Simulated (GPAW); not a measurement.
The system is Y.

```
Y
1.0
     3.64740    0.00000    0.00000
    -1.82370    3.15874    0.00000
     0.00000    0.00000    5.73060
Y
2
Direct
  0.66667 0.33333 0.75000
  0.33333 0.66667 0.25000
```

* Program: GPAW 26.7.0
* Task: relaxation of cell and atoms
* Functional: r2SCAN
* Dispersion: D3(BJ)
* Potentials or basis: GPAW PAW data sets (gpaw-data 1.2.1)
* Cutoff: 600 eV
* Basis: pw
* k mesh: 6 × 6 × 4
* Occupations: fermi-dirac, width 0.05 eV
* Spin: no spin polarisation

At the start: pressure -0.2 GPa; volume 33.01 Å³/atom.

**Question.** Where does the relaxation end?

**Answer.** Over 3 steps the energy falls by 2.8 meV/atom and the volume is 32.78 Å³/atom (-0.7 %); space group P6_3/mmc (No. 194, to 0.05 Å).

The path:
```
step  energy change (eV)  largest force (eV/Å)  pressure (GPa)  volume (Å³)
   1              0.0000                0.0000           -0.18        66.02
   2             -0.0011                0.0003           -0.15        65.97
   3             -0.0056                0.0002            0.09        65.56
```

Final structure:
```xyz
2
Lattice="3.6644 0.0000 0.0000 -1.8322 3.1735 0.0000 0.0000 0.0000 5.6380" Properties=species:S:1:pos:R:3 pbc="T T T"
Y     1.8322    1.0578    4.2285
Y     0.0000    2.1157    1.4095
```

Caveat: the real-space grid changes only in steps as the cell moves; the PAW data sets were made with another functional, which shifts forces and pressure a little; pairwise dispersion overbinds metals, which lowers pressure and volume.

Timing: the r2SCAN+D3(BJ) cell relaxation behind this (2 atoms in its input) took 3.6 min (wall time) on one thread of Intel Xeon Platinum 8375C (Ice Lake). The host was shared, so the time is rough.
